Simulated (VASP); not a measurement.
The system is Li3Al2.

```
CELL_PARAMETERS angstrom
2.21695 1.27995 4.70636
-2.21695 1.27995 4.70636
0.00000 -2.55991 4.70636
ATOMIC_POSITIONS crystal
Al 0.80365 0.80365 0.80365
Al 0.19635 0.19635 0.19635
Li 0.00000 0.00000 0.00000
Li 0.40221 0.40221 0.40221
Li 0.59779 0.59779 0.59779
```

The cell comes from a database or a generator and needn't be the stable form of this composition.

* Program: VASP 6.6.1
* Task: single point
* Functional: PBE
* Potentials or basis: VASP PAW PBE potentials, release 64 (Al, Li_sv)
* Cutoff: 520 eV
* k mesh: 7 × 7 × 7
* Occupations: fermi-dirac, width 0.05 eV
* Spin: no spin polarisation

On this cell: largest force 0.108 eV/Å; band gap on the k mesh none (metal or under the smearing width).

The same run follows on a disturbed copy (atoms moved at random, drawn with an rms of 0.05 Å):

```
CELL_PARAMETERS angstrom
2.21695 1.27995 4.70636
-2.21695 1.27995 4.70636
0.00000 -2.55991 4.70636
ATOMIC_POSITIONS crystal
Al 0.81723 0.79597 0.79736
Al 0.18698 0.21049 0.19294
Li 0.00317 0.99347 0.00386
Li 0.40046 0.40431 0.39285
Li 0.59793 0.59569 0.60450
```

**Question.** What does the disturbed cell give?

**Answer.** The energy (extrapolated to zero smearing) moves by +6.2 meV/atom; largest force 0.498 eV/Å; band gap on the k mesh none (metal or under the smearing width).

Forces on the atoms (eV/Å):
```
Al  -0.485 -0.004 -0.112
Al   0.488 -0.065  0.073
Li  -0.054  0.040 -0.005
Li   0.113 -0.039  0.131
Li  -0.063  0.068 -0.088
```

Timing: of two timed runs behind this (PBE single point; inputs of 5 atoms), the shorter took 40 s of wall time and the longer 2.8 min, on one MPI rank of AMD EPYC 9R45 (Zen 5). Launch command: `mpirun -np 1 vasp_std > vasp.out`. The hosts were shared with other jobs, which can slow a run.
